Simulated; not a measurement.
# TlI: the effect of functional

Crystal: TlI.

```
Tl I
1.0
     4.14126    0.00000    0.00000
     0.00000    4.14126    0.00000
     0.00000    0.00000    4.14126
Tl I
1 1
Direct
  0.00000 0.00000 0.00000
  0.50000 0.50000 0.50000
```

The cell isn't the ideal one: volume scaled by 0.96.

Alike in all runs:

- Program: an electronic-structure code
- Task: single point
- Potentials or basis: all-electron LAPW, scalar-relativistic
- Basis error allowed: 0.001 eV/atom
- k mesh: 6 × 6 × 6
- Occupations: fermi-dirac, width 0.05 eV
- Spin: no spin polarisation

```csv
functional,cutoff,gap on the mesh (eV),pressure (GPa)
LDA,133 eV (chosen from the basis error),1.32,-1.4
PBEsol,133 eV (chosen from the basis error),?,?
r2SCAN,132 eV (chosen from the basis error),1.81,1.8
```

**Question.** What does the run with functional PBEsol give?

**Answer.** gap on the mesh 1.37 eV; pressure -0.1 GPa.

Caveats: spin-orbit coupling is left out, which as a rule narrows the gap of such compounds by several tenths of an eV.

A k mesh can miss the band edges.

Wall-clock times with 2 atoms in the input: PBEsol single point, 4 s; LDA single point, 4.1 s; r2SCAN single point, 6.3 s. They ran on one thread of Intel Xeon Platinum 8488C (Sapphire Rapids). This isn't a like-for-like benchmark. The hosts were shared, and the program was a development build.
